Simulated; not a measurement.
I need a supercell folding check of Ca2Ge, space group Fm-3m. Use the program's Python interface. Settings (first run): PBEsol, PAW, cutoff 420 eV, 4×4×4 k-points, Methfessel-Paxton smearing of 0.15 eV.

```xyz
3
Lattice="0.0000 3.5937 3.5937 3.5937 0.0000 3.5937 3.5937 3.5937 0.0000" Properties=species:S:1:pos:R:3 pbc="T T T"
Ca    5.3906    5.3906    5.3906
Ca    1.7969    1.7969    1.7969
Ge    0.0000    0.0000    0.0000
```

`fold_ca2ge.py`:
```python
"""Band folding check for Ca2Ge."""

from dataclasses import dataclass
import warnings

import dft as az
from pymatgen.core import Lattice, Structure
from pymatgen.io.ase import AseAtomsAdaptor


@dataclass(frozen=True)
class RunConfig:
    xc: str = "PBEsol"
    cutoff_ev: int = 420
    filling: str = "methfessel_paxton"
    sigma: float = 0.15


opts = RunConfig()


def main() -> None:
    warnings.simplefilter("ignore", az.DeckWarning)

    pmg_structure = Structure(
        Lattice([[0.0, 3.59371, 3.59371], [3.59371, 0.0, 3.59371], [3.59371, 3.59371, 0.0]]),
        ["Ca", "Ca", "Ge"],
        [
            [0.75, 0.75, 0.75],
            [0.25, 0.25, 0.25],
            [0.0, 0.0, 0.0],
        ],
    )
    structure = az.Crystal.from_ase(AseAtomsAdaptor.get_atoms(pmg_structure))

    # the mesh shrinks as the cell grows, so that all cells sample the same points
    mesh = (4, 4, 4)
    rows = []
    for repeats in [(1, 1, 1), (1, 2, 1), (2, 2, 1)]:
        setup = (
            structure.supercell(*repeats).calculation()
            .functional(opts.xc)
            .basis(opts.cutoff_ev)
            .occupations(opts.filling, width=opts.sigma)
            .kpoints(*(k // n for k, n in zip(mesh, repeats)))
        )
        rep = setup.run().report
        n = len(rep["lattice"]["sites"])
        rows.append((repeats, n, rep["free_energy_ev"] / n, rep["fermi_energy_ev"], rep["n_kpoints"], rep["n_symmetry_ops"]))
    for row in rows:
        print("; ".join(f"{name} = {round(v, 4) if isinstance(v, float) else v}" for name, v in zip(["repeats", "atoms", "F/atom eV", "Fermi level eV", "k-points", "symmetry operations"], row)))


if __name__ == "__main__":
    main()
```

```console
$ python fold_ca2ge.py
RunWarning: on these k-points the computed levels leave a gap of 0.5329 eV at the electron count, 3.6 widths of the methfessel_paxton smearing (0.1500 eV); against the step filling of these same bands (every level under the gap full, every level over it empty) smearing changes F+E_penalty+E_count by +0.294 meV and its σ→0 estimate by -0.201 meV; at least one of the two is larger in size than the energy tolerance (0.100 meV). If the cell is an insulator that change is an error of the smearing: [...]
repeats = (1, 1, 1); atoms = 3; F/atom eV = -2614.2598; Fermi level eV = 6.0088; k-points = 8; symmetry operations = 48
repeats = (1, 2, 1); atoms = 6; F/atom eV = -2614.2598; Fermi level eV = 6.0087; k-points = 8; symmetry operations = 24
repeats = (2, 2, 1); atoms = 12; F/atom eV = -2614.2598; Fermi level eV = 6.0087; k-points = 8; symmetry operations = 32
```
(Warnings from the package without file and line, shortened, repeats left out.)

Reading the output:
- Absolute energies stand on the zero of these potentials, so only differences at equal settings mean something.
- An opening on this mesh may only mean that it misses a point where bands touch.
- The structure comes from a database of computed cells and needn't be a stable or known phase.
- The count of operations in a supercell holds its pure translations too, and an uneven repeat can lower the point group.
- The script silences the warnings on its input, which a real study should read.
- The whole script took 16 s on 1 thread of Arm Neoverse V2, with other jobs on the host, peak memory 0.74 GiB.
